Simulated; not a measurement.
The system is Ti2Sn.

```
Sn Ti
1.0
     4.65300    0.00000    0.00000
    -2.32650    4.02962    0.00000
     0.00000    0.00000    5.70000
Sn Ti
2 4
Direct
  0.66667 0.33333 0.75000
  0.33333 0.66667 0.25000
  0.00000 0.00000 0.50000
  0.00000 0.00000 0.00000
  0.66667 0.33333 0.25000
  0.33333 0.66667 0.75000
```

| Property | Result |
| --- | --- |
| Program | unnamed code |
| Task | relaxation of cell and atoms |
| Functional | PBEsol |
| Potentials or basis | built-in PAW |
| Cutoff | 420 eV (not typed: the program's choice for these potentials) |
| k mesh | 7 × 7 × 5 |
| Occupations | fermi-dirac, width 0.05 eV |
| Spin | no spin polarisation |

At the start: volume 17.81 Å³/atom.

Q: How do energy, volume and symmetry change on relaxing?

A: It ends after 4 steps and the volume is 17.69 Å³/atom (-0.7 %); space group P6_3/mmc (No. 194, to 0.05 Å).

The path:
```tsv
step	energy change (eV)	largest force (eV/Å)	volume (Å³)
1	0.0000	0.0000	106.87
2	-0.0533	0.0000	106.39
3	-0.0539	0.0000	106.13
4	-0.0539	0.0000	106.13
```

Final structure:
```
CELL_PARAMETERS angstrom
4.69325 0.00000 0.00000
-2.34663 4.06448 0.00000
0.00000 0.00000 5.56352
ATOMIC_POSITIONS crystal
Sn 0.66667 0.33333 0.75000
Sn 0.33333 0.66667 0.25000
Ti 0.00000 0.00000 0.50000
Ti 0.00000 0.00000 0.00000
Ti 0.66667 0.33333 0.25000
Ti 0.33333 0.66667 0.75000
```

Caveat: the plane-wave basis is chosen anew once the cell has moved, so the energies of steps on either side of that aren't comparable; the PAW data sets come from PBE, with cores solved anew for the run's functional, which leaves a small shift of forces and pressure.

A run of the PBEsol cell relaxation behind this (6 atoms in its input) needed 28 s of wall time on one thread of Intel Xeon at 2.3 GHz, with a peak memory of 0.46 GiB. Command: `dft run input.yaml --threads 1 --pin off --max-ram 3584MiB --backend cpu --events-out ev --progress --plain --runs-dir out`. The host was shared, and the program was a development build.
